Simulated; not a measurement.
Point defect: Sb on a N site in AlN

Theory: DFT PBE, scalar-relativistic, plane waves, PAW. Run with 420 eV cutoff, 2×2×2 k-mesh, shifted by half a step, Gaussian smearing of 0.01 eV, collinear spin in charge +1, -1 alone.

Host crystal, relaxed:

```
Al N
1.0
     3.13021    0.00000    0.00000
    -1.56510    2.71084    0.00000
     0.00000    0.00000    5.01804
Al N
2 2
Cartesian
  1.5651 0.9036 2.5052
  0.0000 1.8072 5.0142
  1.5651 0.9036 4.4197
  0.0000 1.8072 1.9107
```

Supercell of 48 atoms, rows in host cell vectors: 0 -2 1; 2 2 1; -2 0 1. Atoms relax at the host's cell, keeping the symmetry that the supercell leaves at the site. The cell is small, so energies carry finite-size errors of tenths of an eV. The host's Kohn–Sham gap is 4.03 eV. Atoms are taken from and returned to the elements' standard states. Charged cells are corrected for image charges with the computed static dielectric tensor (mean 8.8) and aligned with the host's potential at far atoms (alignment terms reach 0.63 eV). No band-filling term is added, and the Fermi level counts from the host's valence band top.

Spin-orbit coupling is left out, which matters for the bands and energies of heavy elements. Starting moments were lost in some runs.

Defect: Sb on a N site set at (0.667, 0.333, 0.881) of the host cell. In charges +1, 0, -1 some atom moved by up to 0.7 Å, so the relaxed defect can differ in kind from the start. Before relaxation its nearest neighbours are 3 Al at 1.90 Å, 1 Al at 1.92 Å.

```tsv
charge	E_f at the valence band top (eV)	over the neutral state (eV)	moment (μB)	largest move (Å)	atoms near the site
+1	7.75	-1.17	1.00	0.68	1 Al at 2.42 Å, 3 Al at 2.43 Å
0	8.91	0.00	0.00	0.56	3 Al at 2.37 Å, 1 Al at 2.40 Å
-1	13.73	4.82	0.00	0.52	3 Al at 2.39 Å, 1 Al at 2.41 Å
```

Among the charges computed the stable one is +1 at the valence band top, changing to 0 at 1.17 eV. In charge -1 the extra carrier would gain by moving to a band edge of the host, so it isn't bound in the gap. In charge -1 the cell has partly filled bands: a level of the defect may be part filled, the carrier may sit in the host's bands, or levels may cross between the k points, so transitions that involve it are doubtful.

Time and hardware: 7 of the runs behind this took 1.9 s to 2.1 min of wall time each (median 18 s), on 1 to 4 threads of Arm Neoverse V2 (where recorded). Among them: PBE single point, 3.9 s on 4 threads; PBE relaxation (3 runs), 62 s to 2.1 min each on 4 threads. Launch command of the longest: `dft run input.yaml --threads 4 --pin off --max-ram 6144MiB --backend cpu --events-out ev --progress --plain --runs-dir out`. The times give a sense of scale, and aren't a controlled comparison. Some machines were shared with other jobs. The program was a development build.
